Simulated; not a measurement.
# Si (P6/mmm): further runs

The runs below take Si through relaxation of cell and atoms, relaxation of the atoms, with LDA, PBEsol.

Program: an electronic-structure code. These are calculated values, not measurements. Logs are shortened: lines on timing, memory, paths and dates and some standing lists are left out, and cuts for length are marked.

## (1) The cell of the first run

Symmetry: P6/mmm, No. 191, hexagonal system. The conventional cell has a = 2.433 Å, b = 2.433 Å, c = 2.290 Å, α = 90.00°, β = 90.00°, γ = 120.00°. Si (site symmetry 6/mmm) is surrounded by 8 Si at 2.29 to 2.43 Å.

This isn't the form of Si at room conditions, which is diamond.

## (2) Relaxation of cell and atoms, LDA, collinear spin, ferromagnetic start (volume scaled by 0.8)

input.yaml reads:

```yaml
crystal:
  lattice:
    - [2.43269645, 0.0, 0.0]
    - [-1.216348225, 2.1067769254, 0.0]
    - [0.0, 0.0, 2.2895606]
  atoms:
    - { symbol: Si, position: [0.0, 0.0, 0.0], spin: 0.5 }
hamiltonian:
  xc: lda
  pseudopotentials: { kind: paw }
magnetization:
  spin_polarized: true
kpoints:
  mp_grid: { grid: [12, 12, 11] }
scf:
  occupations: { method: gaussian, width: 0.05 }
output:
  forces: true
  stress: true
  eigenvalues: true
relax:
  f_tol: 0.01
  max_steps: 40
  cell: { stress_tol: 0.05 }
```

Potentials or basis: built-in PAW.

Run with:

```sh
> dft run input.yaml --threads 2 --pin off --max-ram 5632MiB --backend cpu --events-out ev --progress --plain --runs-dir out
```

What it wrote:

```text
Warning: RAYON_NUM_THREADS=2 ignored (pool sized by the plan → 2); use --threads N
Engine: dft, aarch64-unknown-linux-gnu
Pseudopotentials: kind: paw
Pseudopotential: Si, paw, valence charge 4, recommended cutoff 420 eV (normal), Si.paw
Functional definition: SPW92
  exchange = slater_x
  correlation = pw_c
Crystal: 1 atoms, lattice volume = 11.734 Å³
Basis set: ecut = 420 eV, 229 PW (Γ)
Bands: 7, of which v1, the nominal top of the filled ones, is band 2 counted from 1 (1 counted from 0)
Symmetry: 24 space group operations
Space group: P6/mmm (ITA 191), of the structure as read, at distance tolerance 2.3e-5 Å
Magnetic group: BNS 191.233 (UNI 1463), of the structure as read, at distance tolerance 2.3e-5 Å
k-points: 114 of 1584
Non-local potential: Si, projectors of the file, l = 0: 2, l = 1: 2, l = 2: 2
PAW form: soft (Blöchl's): semilocal exchange-correlation on the pseudo side does not see the compensation charge
PAW frozen core: Si, regenerated for the run's functional, and the local potential with it (the file was generated under x = pbe(κ = 0.804, μ = 0.2195149727645171), c = pbe(β = 0.06672455060314922))
PAW one-centre angular grid: Si, 110 points (default); XC on 64 Gauss nodes
Initial density: superposition of atomic densities (chi_scale 0.1, normalization cell)
Starting moments: Σ|m| = 0.5 μB on 1 of 1 site
Initial wavefunctions: pseudopotential atomic-orbital guess
Functional: x = slater, c = lda
iter 1 solved again at ethr=1.76e-3 eV; its pass at ethr=3.10e-3 eV (dr2=7.05e-2 eV) is discarded
SCF iter   1: F=—  HF=-608.097809 eV  |F-HF|=—  |Δ(HF+E_count)|=         —  Δρ=2.57e-2 (↑2.43e-2 ↓2.57e-2)  dr2=7.03e-2  dr2_m=3.69e-2  M=0.074 μB ∫|m|=0.074 μB  β_m=0.30  ethr=1.76e-3  ⟨swp⟩=1.0  Hψ=17458  notcnv=0
preconditioner: auto → none  [metal: Δε(μ)=0.033 eV  Ē_g=17.868 eV  σ=0.050 eV  W_gap=0.35  n_scr=0 (ndim 8)  ℏωp=21.7 eV  f_vac=0.000  D(μ)=0.45/eV (n_scr^D=0)]
SCF iter   2: F=—  HF=-608.114659 eV  |F-HF|=—  |Δ(HF+E_count)|=   1.68e-2  Δρ=1.86e-2 (↑1.74e-2 ↓1.86e-2)  dr2=3.34e-2  dr2_m=2.05e-2  M=0.055 μB ∫|m|=0.055 μB  β_m=0.30  ethr=1.76e-3  ⟨swp⟩=1.0  Hψ=1599  notcnv=0
SCF iter   3: F=—  HF=-608.121737 eV  |F-HF|=—  |Δ(HF+E_count)|=   7.08e-3  Δρ=1.01e-2 (↑1.01e-2 ↓1.00e-2)  dr2=2.02e-4  dr2_m=1.08e-2  M=0.043 μB ∫|m|=0.043 μB  β_m=0.30  ethr=8.36e-4  ⟨swp⟩=2.1  Hψ=2731  notcnv=0
SCF iter   4: F=—  HF=-608.129467 eV  |F-HF|=—  |Δ(HF+E_count)|=   7.73e-3  Δρ=7.43e-3 (↑7.43e-3 ↓7.41e-3)  dr2=8.98e-5  dr2_m=5.90e-3  M=0.034 μB ∫|m|=0.034 μB  β_m=0.30  ethr=5.04e-6  ⟨swp⟩=1.9  Hψ=1960  notcnv=0
SCF iter   5: F=—  HF=-608.133628 eV  |F-HF|=—  |Δ(HF+E_count)|=   4.16e-3  Δρ=5.35e-3 (↑5.35e-3 ↓5.35e-3)  dr2=4.39e-6  dr2_m=3.08e-3  M=0.031 μB ∫|m|=0.031 μB  β_m=0.30  ethr=2.24e-6  ⟨swp⟩=2.0  Hψ=1985  notcnv=0
SCF iter   6: F=—  HF=-608.135800 eV  |F-HF|=—  |Δ(HF+E_count)|=   2.17e-3  Δρ=3.90e-3 (↑3.90e-3 ↓3.89e-3)  dr2=3.97e-7  dr2_m=1.63e-3  M=0.027 μB ∫|m|=0.027 μB  β_m=0.30  ethr=1.10e-7  ⟨swp⟩=2.0  Hψ=2048  notcnv=0
SCF iter   7: F=—  HF=-608.136964 eV  |F-HF|=—  |Δ(HF+E_count)|=   1.16e-3  Δρ=2.90e-3 (↑2.90e-3 ↓2.90e-3)  dr2=8.58e-9  dr2_m=9.07e-4  M=0.023 μB ∫|m|=0.023 μB  β_m=0.30  ethr=2.50e-9  ⟨swp⟩=6.1  Hψ=8481  notcnv=0
Mixer restart at iter 7: flushing history
spin-set hold released at iteration 7 (site moments contracting): the magnetisation degrees of freedom join the quasi-Newton model from the next iteration; the mixer history was flushed
SCF iter   8: F=—  HF=-608.137614 eV  |F-HF|=—  |Δ(HF+E_count)|=   6.50e-4  Δρ=2.21e-3 (↑2.21e-3 ↓2.21e-3)  dr2=4.43e-7  dr2_m=5.24e-4  M=0.019 μB ∫|m|=0.019 μB  β_m=0.65  ethr=2.15e-10  ⟨swp⟩=5.5  Hψ=7936  notcnv=0
SCF iter   9: F=—  HF=-608.138565 eV  |F-HF|=—  |Δ(HF+E_count)|=   9.51e-4  Δρ=2.65e-4 (↑2.65e-4 ↓2.65e-4)  dr2=5.97e-9  dr2_m=7.58e-6  M=0.003 μB ∫|m|=0.003 μB  β_m=0.82  ethr=2.15e-10  ⟨swp⟩=2.9  Hψ=9444  notcnv=0
SCF iter  10: F=—  HF=-608.138579 eV  |F-HF|=—  |Δ(HF+E_count)|=   1.47e-5  Δρ=6.65e-5 (↑6.65e-5 ↓5.81e-5)  dr2=1.15e-8  dr2_m=4.18e-7  M=0.000 μB ∫|m|=0.000 μB  β_m=0.91  ethr=1.49e-10  ⟨swp⟩=5.8  Hψ=8012  notcnv=0
SCF iter  11: F=—  HF=-608.138580 eV  |F-HF|=—  |Δ(HF+E_count)|=   7.75e-7  Δρ=5.96e-6 (↑5.73e-6 ↓5.96e-6)  dr2=8.44e-9  dr2_m=1.90e-9  M=-0.000 μB ∫|m|=0.000 μB  β_m=0.82  ethr=1.49e-10  ⟨swp⟩=4.9  Hψ=7742  notcnv=0
SCF iter  12: F=—  HF=-608.138580 eV  |F-HF|=—  |Δ(HF+E_count)|=  8.16e-10  Δρ=2.11e-6 (↑1.98e-6 ↓2.11e-6)  dr2=1.33e-10  dr2_m=4.21e-10  M=-0.000 μB ∫|m|=0.000 μB  β_m=0.91  ethr=1.49e-10  ⟨swp⟩=2.8  Hψ=3114  notcnv=0
[... 103 lines left out ...]
SCF iter   3: F=-608.434028 eV  HF=-608.434028 eV  |F-HF|=2.11e-9  |Δ(HF+E_count)|=   1.44e-8  Δρ=3.28e-6 (↑3.12e-6 ↓3.28e-6)  dr2=1.27e-10  dr2_m=1.32e-9  M=-0.000 μB ∫|m|=0.000 μB  β_m=0.82  ethr=2.50e-9  ⟨swp⟩=3.7  Hψ=3739  notcnv=0
iter 4 did not close the SCF: its close was put off for a magnetic moment that had not settled (scf_convergence_deferred on its scf_iter line)
SCF iter   4: F=-608.434028 eV  HF=-608.434028 eV  |F-HF|=1.48e-10  |Δ(HF+E_count)|=   2.82e-9  Δρ=8.87e-7 (↑8.87e-7 ↓8.59e-7)  dr2=1.79e-12  dr2_m=1.01e-10  M=-0.000 μB ∫|m|=0.000 μB  β_m=0.91  ethr=3.18e-12  ⟨swp⟩=1.0  Hψ=4325  notcnv=0
SCF iter   5: F=-608.434028 eV  HF=-608.434028 eV  |F-HF|=1.14e-12  |Δ(HF+E_count)|=  2.17e-10  Δρ=9.17e-8 (↑6.18e-8 ↓9.17e-8)  dr2=3.68e-13  dr2_m=7.30e-13  M=-0.000 μB ∫|m|=0.000 μB  ethr=1.00e-12  ⟨swp⟩=1.0  Hψ=4265  notcnv=0
the starting moments were not kept: the SCF closed with an absolute magnetisation of 6.1e-7 μB, where they sum to 0.5 μB in size (1 site). That is at most 0.1 of that sum. Measured as dr2_m measures the in/out step, that magnetisation stands 1.0e-13 eV from none, at or under the dr2_threshold of 1.0e-7 eV: it is no larger than a step whose dr2_m would equal this threshold.
SCF 8 converged in 5 iterations: F = -608.434028 eV  dr2 = 3.68e-13
relax step   8: F+E_penalty+E_count = -608.43402843 eV  Δ(F+E_penalty+E_count) = -7.055e-6 eV  max|allowed force component| = 0.000e0 eV/Å  Δτ_max = 0.0000 Å  P = +0.002 GPa  Ω = 14.520 Å³  energy of the carried Pulay correction = -5.774e-6 eV  (5 SCF iters, dr2 threshold 1.00e-7 eV, accepted)
iter 1 solved again at ethr=1.92e-7 eV; its pass at ethr=3.10e-3 eV (dr2=7.70e-6 eV) is discarded
SCF iter   1: F=—  HF=-608.434036 eV  |F-HF|=—  |Δ(HF+E_count)|=         —  Δρ=1.48e-6 (↑1.48e-6 ↓1.47e-6)  dr2=5.39e-11  dr2_m=7.31e-13  M=-0.000 μB ∫|m|=0.000 μB  β_m=0.30  ethr=1.92e-7  ⟨swp⟩=2.7  Hψ=18365  notcnv=0
eigensolver tolerance schedule: the retry pair's looser diagonalisation over-reported the residual by 142762.52 of it (diagonalisation noise at an unbounded share of the residual, at the tolerance the schedule requests for it); recorded, not acted on — ethr = c·dr2/N_el stays at c = 1.0e-1
preconditioner: auto → none  [insulator: Δε(μ)=0.210 eV  Ē_g=15.601 eV  σ=0.050 eV  W_gap=0.69  n_scr=0 (ndim 8)  ℏωp=19.5 eV  f_vac=0.000  D(μ)=0.50/eV (n_scr^D=0)  ε∞_Penn≈2.6]
SCF iter   2: F=—  HF=-608.434036 eV  |F-HF|=—  |Δ(HF+E_count)|=   4.38e-7  Δρ=1.02e-6 (↑1.02e-6 ↓1.02e-6)  dr2=2.09e-11  dr2_m=4.38e-13  M=-0.000 μB ∫|m|=0.000 μB  β_m=0.47  ethr=1.35e-12  ⟨swp⟩=2.9  Hψ=2273  notcnv=0
SCF iter   3: F=-608.434036 eV  HF=-608.434036 eV  |F-HF|=4.22e-11  |Δ(HF+E_count)|=  2.85e-10  Δρ=3.70e-7 (↑3.70e-7 ↓3.69e-7)  dr2=2.92e-12  dr2_m=1.14e-13  M=-0.000 μB ∫|m|=0.000 μB  ethr=1.00e-12  ⟨swp⟩=4.9  Hψ=5775  notcnv=0
the starting moments were not kept: the SCF closed with an absolute magnetisation of 2.6e-7 μB, where they sum to 0.5 μB in size (1 site). That is at most 0.1 of that sum. Measured as dr2_m measures the in/out step, that magnetisation stands 1.9e-14 eV from none, at or under the dr2_threshold of 1.0e-11 eV: it is no larger than a step whose dr2_m would equal this threshold.
SCF 9 converged in 3 iterations: F = -608.434036 eV  dr2 = 2.92e-12
relax step   9: F+E_penalty+E_count = -608.43403575 eV  Δ(F+E_penalty+E_count) = -7.318e-6 eV  max|allowed force component| = 0.000e0 eV/Å  Δτ_max = 0.0000 Å  P = +0.002 GPa  Ω = 14.520 Å³  stress off target by 2.68e-3 GPa  SCF on the basis re-selected at this cell (its energy is not comparable with the rows above)  (3 SCF iters)
basis re-selected at this cell: Δ(F+E_penalty+E_count) = -7.318e-6 eV, ΔP = +0.001 GPa vs the last step (what re-selecting the basis moved, of the pressure what is left beyond the Pulay correction that the steps carried, after the strain that the cell walked since its last selection, with what the two solves' SCF thresholds leave and, on support functions, any second-order correction that the steps lacked; it is no measure of the basis error at this ecutwfc). This SCF's stress stands 2.68e-3 GPa from its target on what of the cell is left free (relax.cell.stress_tol is 5.00e-2 GPa) and its largest allowed force component is 0.00e0 eV/Å (relax.f_tol is 1.00e-2 eV/Å): within both
SCF converged after 3 iterations
Magnetization: -0.0000 μB (2.0000 up, 2.0000 down)
Absolute magnetization: 0.0000 μB (∫|ρ↑−ρ↓|, with the PAW one-centre terms)
Spin contamination: 0.0000 ħ² per cell (⟨S²⟩ above its minimum at these occupations)
Per-site moments (μB) at R_I (Å): [(-1.5017973980772375e-7, 1.0218573404241915)]
Free energy (F): -608.434036 eV
Harris-Foulkes:  -608.434036 eV  (|F-HF|=4.22e-11)
Internal energy: -608.433407 eV  (E = F + TS)
E sigma→0 (E₀):  -608.433722 eV
Entropy (-TS):   -0.000628 eV (-0.628 meV/atom)
Fermi energy:    10.085369 eV
--- Per-component energies (eV) ---
  E_band       = 18.204943
  E_kinetic    = 42.008348
  E_local      = -1.445108  (includes V_loc(G=0)·N_el)
  E_nonlocal   = 26.610108
  E_hartree    = 1.074630
  E_xc         = -55.895041
  E_vxc        = -48.533030  (∫ρ·V_xc dr)
  E_paw        = -485.817269  (= ΣΔE_a)
  E_vpaw       = -2.584639  (= ΣTr[D̂ρ^β])
  E_aug_tail   = 0.000006  (compensation charges beyond the density's cutoff)
  E_ewald      = -135.053412
  E_core_change = 0.084331  (= ΣΔE_core)
  E_smearing   = -0.000628  (= −TS)
  E_closure    = 0.000000  (closes the sum)
  Σ components = -608.434036   (vs F -608.434036, Δ=0.00e0)
--- Forces (eV/Å), atoms counted from 1 ---
  atom   1  Si    -0.00000000     0.00000000     0.00000000
  max |Σ_I F_I| component: 1.97e-31 eV/Å
--- Stress (GPa, compression-positive) ---
        0.002381      -0.000000       0.000000
       -0.000000       0.002381       0.000000
        0.000000       0.000000       0.002683
  P = ⅓ Tr σ = 0.0025 GPa (0.025 kbar)
--- Band table (eV; the first three rows and the last of 228) ---
  k-point 0 ↑: bands = ["-4.0158", "17.5983", "17.8148", "20.7293", "20.7293", "22.5761", "22.5761"]
  k-point 1 ↑: bands = ["-3.8250", "14.3444", "20.8762", "20.8762", "21.0273", "22.7255", "22.7255"]
  k-point 2 ↑: bands = ["-3.2553", "11.1269", "21.3150", "21.3150", "23.1582", "23.1582", "24.0144"]
  k-point 113 ↓: bands = ["8.8850", "9.1162", "9.1162", "11.6123", "14.2793", "14.2793", "32.7478"]
--- Relaxed structure (7 steps of the walk, 7 accepted, 2 SCFs on fresh bases) ---
  F+E_penalty+E_count = -608.43403575 eV   max|allowed force component| = 0.000e0 eV/Å   (the final SCF, on the basis selected at the relaxed cell)
  cell:  # Å, volume = 14.5195 Å³
    - [2.601525089152418, 2.199231385893681e-33, 0.0]
    - [-1.300762544576209, 2.2529868157885704, 0.0]
    - [0.0, 0.0, 2.477229916179858]
  atoms:
    - { symbol: Si, position: [0.0, 0.0, 0.0] }
```

Run time: 8 s. Hardware: 2 threads of Arm Neoverse V2, shared host; peak memory 0.26 GiB.

What came out:

- Free energy: -608.4340 eV
- Relaxed volume: 14.52 Å³/atom
- Relaxed cell: a = 2.602 Å, b = 2.602 Å, c = 2.477 Å, α = 90.00°, β = 90.00°, γ = 120.00°
- Space group after relaxing (to 0.05 Å): P6/mmm (No. 191)
- Energy gained by relaxing: 295.5 meV/atom
- Ionic steps: 9
- Pressure after relaxing: 0.0 GPa
- Band gap on the k mesh: none (metal or under the smearing width)
- Net moment: 0.00 μB per cell
- Absolute moment: 0.00 μB per cell

The path:
```csv
step,energy change (eV),largest force (eV/Å),volume (Å³)
1,0.0000,0.0000,11.73
2,-0.2378,0.0000,13.16
3,-0.2886,0.0000,14.10
4,-0.2927,0.0000,14.52
5,-0.2927,0.0000,14.51
6,-0.2927,0.0000,14.50
7,-0.2954,0.0000,14.50
8,-0.2954,0.0000,14.52
9,-0.2955,0.0000,14.52
```

Final structure:
```
CELL_PARAMETERS angstrom
2.60153 0.00000 0.00000
-1.30076 2.25299 0.00000
0.00000 0.00000 2.47723
ATOMIC_POSITIONS crystal
Si 0.00000 0.00000 0.00000
```

Levels at points of the mesh, in eV from the Fermi level:
Spin up:
| k point | band 1 | band 2 | band 3 | band 4 | band 5 |
| --- | --- | --- | --- | --- | --- |
| (0.00, 0.00, 0.00) | -14.10 | 7.51 | 7.73 | 10.64 | 10.64 |
| (0.00, -0.50, 0.00) | -7.48 | -6.74 | 5.38 | 6.73 | 12.65 |
Spin down:
```tsv
k point	band 1	band 2	band 3	band 4	band 5	band 6
(0.00, 0.00, 0.00)	-14.10	7.51	7.73	10.64	10.64	12.49
(0.00, -0.50, 0.00)	-7.48	-6.74	5.38	6.73	12.65	14.94
```

Caveat: the volume moved by over 15 %; the plane-wave basis is chosen anew once the cell has moved, so the energies of steps on either side of that aren't comparable; the PAW data sets come from PBE, with cores solved anew for the run's functional, which leaves a small shift of forces and pressure; the starting moments weren't kept.

## (3) Relaxation of the atoms, PBEsol (cell strained at random at fixed volume)

input.yaml reads:

```yaml
crystal:
  lattice:
    - [2.606058, 0.008159, 0.018111]
    - [-1.295963, 2.292034, -0.001722]
    - [0.017045, 0.00797, 2.451437]
  atoms:
    - { symbol: Si, position: [0.073965, 0.034306, 0.018441] }
hamiltonian:
  xc: pbesol
  pseudopotentials: { kind: paw }
kpoints:
  mp_grid: { grid: [12, 12, 11] }
scf:
  occupations: { method: fermi_dirac, width: 0.1 }
output:
  forces: true
  stress: true
  eigenvalues: true
relax:
  f_tol: 0.01
  max_steps: 40
```

Potentials or basis: built-in PAW.

Run with:

```sh
> dft run input.yaml --threads 2 --pin off --max-ram 5632MiB --backend cpu --events-out ev --progress --plain --runs-dir out
```

Wall time 2.9 s (2 threads of Arm Neoverse V2, shared host); peak memory 0.37 GiB.

It converged, with:

| Item | Value |
| --- | --- |
| Free energy | -621.3035 eV |
| Pressure after relaxing | 0.7 GPa |
| Band gap on the k mesh | none (metal or under the smearing width) |

Stress tensor (GPa, compression positive):
```
-0.45  0.09 -0.98
 0.09 -1.46 -0.54
-0.98 -0.54  4.14
```

Final structure:
```
Si
1.0
     2.60606    0.00816    0.01811
    -1.29596    2.29203   -0.00172
     0.01705    0.00797    2.45144
Si
1
Direct
  0.07396 0.03431 0.01844
```

Levels at points of the mesh, in eV from the Fermi level:
| k point | band 1 | band 2 | band 3 | band 4 | band 5 | band 6 |
| --- | --- | --- | --- | --- | --- | --- |
| (0.00, 0.00, 0.00) | -14.12 | 7.63 | 8.29 | 9.99 | 10.40 | 11.86 |
| (0.00, -0.50, 0.00) | -7.84 | -6.87 | 5.40 | 6.69 | 12.98 | 15.33 |
| (-0.50, 0.00, 0.00) | -7.64 | -6.81 | 4.98 | 6.42 | 13.11 | 15.32 |
| (-0.50, -0.50, 0.00) | -7.53 | -6.77 | 4.77 | 6.28 | 13.21 | 15.37 |

Caveat: the relaxation stopped at its first step, so nothing moved; the PAW data sets come from PBE, with cores solved anew for the run's functional, which leaves a small shift of forces and pressure; the thresholds are loose for stress.
